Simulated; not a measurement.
# CeCuSn (P6_3mc): single point with PBE

Aim: the single point of CeCuSn with PBE.

Everything below comes from runs of the program. Logs are shortened: lines on timing, memory, paths and dates and some standing lists are left out, and cuts for length are marked.

### 1 The crystal as given

The structure is hexagonal, space group P6_3mc (No. 186). Conventional cell: a = 4.583 Å, b = 4.583 Å, c = 7.687 Å, α = 90.00°, β = 90.00°, γ = 120.00°. Ce (site symmetry 3m) is surrounded by 3 Cu at 3.03 Å and 6 Sn at 3.22 to 3.33 Å. Sn (site symmetry 3m) has 3 Cu at 2.70 Å as nearest neighbours. Cu (site symmetry 3m) is surrounded by 3 Sn at 2.70 Å and 3 Ce at 3.03 Å.

The cell is a database's computed one.

### 2 Single point, PBE, collinear spin, ferromagnetic start

Input file input.yaml:

```yaml
crystal:
  lattice:
    - [4.5826714591, 0.0, 0.0]
    - [-2.2913357295, 3.9687099008, 0.0]
    - [0.0, 0.0, 7.68721948]
  atoms:
    - { symbol: Ce, position: [0.0, 0.0, 0.48769657], spin: 2.5 }
    - { symbol: Ce, position: [0.0, 0.0, 0.98769657], spin: 2.5 }
    - { symbol: Sn, position: [0.3333333333, 0.6666666667, 0.72529772] }
    - { symbol: Sn, position: [0.6666666667, 0.3333333333, 0.22529772] }
    - { symbol: Cu, position: [0.6666666667, 0.3333333333, 0.79465035], spin: 2.1 }
    - { symbol: Cu, position: [0.3333333333, 0.6666666667, 0.29465035], spin: 2.1 }
hamiltonian:
  xc: pbe
  pseudopotentials: { kind: paw }
magnetization:
  spin_polarized: true
kpoints:
  mp_grid: { grid: [7, 7, 4] }
scf:
  occupations: { method: fermi_dirac, width: 0.05 }
output:
  forces: true
  stress: true
  eigenvalues: true
```

Potentials or basis: built-in PAW.

Command:

```sh
$ dft run input.yaml --threads 2 --pin off --max-ram 5120MiB --backend cpu --events-out ev --progress --plain --runs-dir out
```

The program printed:

```text
Warning: where an SCF of this run starts from atoms to list the orders of its open shells, Ce (sites 0, 1, from 0) starts with 0.97 μB on its 4f shell and 1.03 μB on its 5d shell, in the place of the 2.50 μB that the deck gives it: its open shells can hold no more by Hund's first rule. To start from spheres of the given moment, type scf.initial_density.shell_occupations: []
Warning: where an SCF of this run starts from atoms to list the orders of its open shells, Cu (sites 4, 5, from 0) starts with 1.00 μB on its 4s shell, in the place of the 2.10 μB that the deck gives it: its open shells can hold no more by Hund's first rule. To start from spheres of the given moment, type scf.initial_density.shell_occupations: []
Warning: RAYON_NUM_THREADS=2 ignored (pool sized by the plan → 2); use --threads N
band count auto-derived: 64 (N_el = 90.0; filled up to band 45; 60 by the electrons, moments and atoms)
Engine: dft, x86_64-unknown-linux-gnu
Pseudopotentials: kind: paw
Pseudopotential: Ce, paw, valence charge 12, recommended cutoff 420 eV (normal), Ce.paw
Pseudopotential: Sn, paw, valence charge 14, recommended cutoff 420 eV (normal), Sn.paw
Pseudopotential: Cu, paw, valence charge 19, recommended cutoff 420 eV (normal), Cu.paw
Functional definition: PBE
  parameter kappa = 0.804
  parameter beta = 0.06672455060314922
  exchange = pbe_x(kappa = kappa, mu = beta*pi^2/3)
  correlation = pbe_c(beta = beta)
Crystal: 6 atoms, lattice volume = 139.810 Å³
Basis set: ecut = 420 eV, 2719 PW (Γ), exchange–correlation on 64×64×108 points (8 copies of the dense FFT grid, shifted against one another)
Bands: 64, of which v1, the nominal top of the filled ones, is band 45 counted from 1 (44 counted from 0)
Symmetry: 12 space group operations
Space group: P63mc (ITA 186), of the structure as read, at distance tolerance 5.2e-5 Å
Magnetic group: BNS 186.203 (UNI 1433), of the structure as read, at distance tolerance 5.2e-5 Å
k-points: 24 of 196 (time reversal used)
Non-local potential: Ce, projectors of the file, l = 0: 3, l = 1: 2, l = 2: 2, l = 3: 3
Non-local potential: Sn, projectors of the file, l = 0: 2, l = 1: 2, l = 2: 2, l = 3: 2
Non-local potential: Cu, projectors of the file, l = 0: 3, l = 1: 2, l = 2: 3, l = 3: 1
PAW form: soft (Blöchl's): semilocal exchange-correlation on the pseudo side does not see the compensation charge
PAW one-centre angular grid: Ce, 590 points (default); XC on 64 Gauss nodes
PAW one-centre angular grid: Sn, 590 points (default); XC on 64 Gauss nodes
PAW one-centre angular grid: Cu, 590 points (default); XC on 64 Gauss nodes
[... 44 lines left out ...]
Harris-Foulkes:  -38452.859656 eV  (|F-HF|=4.66e-9)
Internal energy: -38452.766792 eV  (E = F + TS)
E sigma→0 (E₀):  -38452.813224 eV
Entropy (-TS):   -0.092864 eV (-15.477 meV/atom)
Fermi energy:    13.102976 eV
--- Per-component energies (eV) ---
  E_band       = -999.164566
  E_kinetic    = 1715.508539
  E_local      = -13215.727171  (includes V_loc(G=0)·N_el)
  E_nonlocal   = 635.628318
  E_hartree    = 6167.566620
  E_xc         = -1389.232622
  E_vxc        = -917.383312  (∫ρ·V_xc dr)
  E_paw        = -22561.759439  (= ΣΔE_a)
  E_vpaw       = -1552.329079  (= ΣTr[D̂ρ^β])
  E_aug_tail   = 0.000536  (compensation charges beyond the density's cutoff)
  E_ewald      = -9804.751573
  E_smearing   = -0.092864  (= −TS)
  E_closure    = 0.000000  (closes the sum)
  Σ components = -38452.859656   (vs F -38452.859656, Δ=0.00e0)
--- Forces (eV/Å), atoms counted from 1 ---
  atom   1  Ce     0.00000000     0.00000000     0.07811797
  atom   2  Ce    -0.00000000    -0.00000000     0.07811797
  atom   3  Sn     0.00000000    -0.00000000    -0.04469790
  atom   4  Sn     0.00000000    -0.00000000    -0.04469790
  atom   5  Cu    -0.00000000     0.00000000    -0.03341651
  atom   6  Cu    -0.00000000    -0.00000000    -0.03341651
  max |Σ_I F_I| component: 7.14e-6 eV/Å
--- Stress (GPa, compression-positive) ---
        1.308757       0.000000      -0.000000
        0.000000       1.308757       0.000000
       -0.000000       0.000000       0.009720
  P = ⅓ Tr σ = 0.8757 GPa (8.757 kbar)
--- Band table (eV; the first three rows and the last of 48) ---
  k-point 0 ↑: bands = ["-99.7891", "-99.7891", "-57.1974", "-57.1974", "-57.1974", "-57.1974", "-57.0783", "-57.0783", "-21.7106", "-21.6699", "-7.8145", "-7.8145", "-7.8135", "-7.8135", "-7.7901", "-7.7901", "-7.7851", "-7.7851", "-7.7849", "-7.7825", "-4.8879", "-4.4660", "-4.4660", "-4.3986", "-4.3986", "-4.2821", "4.2399", "5.8846", "9.0766", "9.3432", "9.3432", "9.6724", "9.6724", "9.8506", "9.9163", "9.9163", "10.1154", "10.1154", "10.3143", "11.8896", "11.8896", "12.5790", "12.7434", "12.7829", "12.7829", "12.7949", "13.1078", "13.2112", "13.3654", "13.3654", "13.4070", "13.4070", "13.6001", "13.6068", "13.6136", "13.6136", "13.7112", "13.7112", "14.4421", "14.4421", "15.1854", "15.1940", "15.1940", "15.2411"]
  k-point 1 ↑: bands = ["-99.7891", "-99.7891", "-57.1974", "-57.1974", "-57.1974", "-57.1974", "-57.0783", "-57.0783", "-21.7046", "-21.6759", "-7.8151", "-7.8151", "-7.8143", "-7.8143", "-7.7887", "-7.7887", "-7.7852", "-7.7852", "-7.7845", "-7.7828", "-4.8055", "-4.4563", "-4.4563", "-4.4086", "-4.4086", "-4.3779", "4.4296", "5.5523", "9.3660", "9.3968", "9.3968", "9.6316", "9.6316", "9.8190", "9.9347", "9.9347", "10.0748", "10.0748", "10.5738", "12.0240", "12.0240", "12.3407", "12.6745", "12.6745", "12.7723", "12.8164", "13.1075", "13.1756", "13.3733", "13.3733", "13.4064", "13.4064", "13.5487", "13.5487", "13.6011", "13.6058", "13.9412", "13.9412", "13.9879", "13.9879", "14.7552", "15.1951", "15.3782", "15.3782"]
  k-point 2 ↑: bands = ["-99.7891", "-99.7891", "-57.1974", "-57.1974", "-57.1974", "-57.1974", "-57.0783", "-57.0783", "-21.6903", "-21.6903", "-7.8153", "-7.8153", "-7.8153", "-7.8153", "-7.7863", "-7.7863", "-7.7863", "-7.7863", "-7.7835", "-7.7835", "-4.5984", "-4.5984", "-4.4326", "-4.4326", "-4.4326", "-4.4326", "4.9314", "4.9314", "9.5201", "9.5201", "9.5201", "9.5201", "9.6893", "9.6893", "9.9946", "9.9946", "9.9946", "9.9946", "11.4300", "11.4300", "12.3554", "12.3554", "12.3554", "12.3554", "12.8429", "12.8429", "13.1188", "13.1188", "13.3964", "13.3964", "13.3964", "13.3964", "13.5995", "13.5995", "13.5995", "13.5995", "13.6034", "13.6034", "14.5994", "14.5994", "14.5994", "14.5994", "14.9744", "14.9744"]
  k-point 23 ↓: bands = ["-99.7851", "-99.7851", "-57.1934", "-57.1934", "-57.1934", "-57.1934", "-57.0749", "-57.0749", "-21.2727", "-21.2727", "-7.8203", "-7.8203", "-7.8140", "-7.8140", "-7.7875", "-7.7875", "-7.7855", "-7.7855", "-7.7753", "-7.7753", "-4.2988", "-4.2988", "-4.2325", "-4.2325", "-4.1487", "-4.1487", "5.9043", "5.9043", "8.9464", "8.9464", "9.7459", "9.7459", "9.9248", "9.9248", "9.9756", "9.9756", "10.1453", "10.1453", "10.2406", "10.2406", "11.2058", "11.2058", "12.1317", "12.1317", "13.4694", "13.4694", "13.7549", "13.7549", "13.7892", "13.7892", "13.8300", "13.8300", "13.9385", "13.9385", "13.9872", "13.9872", "14.2238", "14.2238", "14.2762", "14.2762", "15.9041", "15.9041", "16.4878", "16.4878"]
```

It took 1.9 min on 2 threads of Intel Xeon at 2.70GHz, shared host; peak memory 0.82 GiB.

Results:

* Free energy: -38452.8597 eV
* Pressure: 0.9 GPa
* Band gap on the k mesh: none (metal or under the smearing width)
* Net moment: 1.95 μB per cell
* Absolute moment: 2.06 μB per cell
* Site moments: Ce +0.84; Sn -0.01; Cu +0.00 μB

Levels at points of the mesh, in eV from the Fermi level:
Spin up:
```csv
k point,band 44,band 45,band 46,band 47,band 48,band 49
"(0.00, 0.00, 0.00)",-0.32,-0.32,-0.31,0.00,0.11,0.26
"(0.00, 0.00, -0.50)",-0.75,-0.26,-0.26,0.02,0.02,0.29
```
Spin down:
| k point | band 40 | band 41 | band 42 | band 43 | band 44 | band 45 | band 46 | band 47 | band 48 | band 49 |
| --- | --- | --- | --- | --- | --- | --- | --- | --- | --- | --- |
| (0.00, 0.00, 0.00) | -1.15 | -1.15 | -0.10 | -0.03 | -0.03 | 0.25 | 0.39 | 0.60 | 0.60 | 0.63 |
| (0.00, 0.00, -0.50) | -1.58 | -0.64 | -0.64 | -0.64 | -0.64 | 0.42 | 0.42 | 0.63 | 0.63 | 0.63 |

Caveat: the magnetic or orbital state may not be the lowest; spin-orbit coupling is left out, which moves the levels of the heavy elements; without U or exact exchange the f levels are misplaced, which can close gaps and shift moments and volumes. The state reached can hang on the start; a lower one may exist.
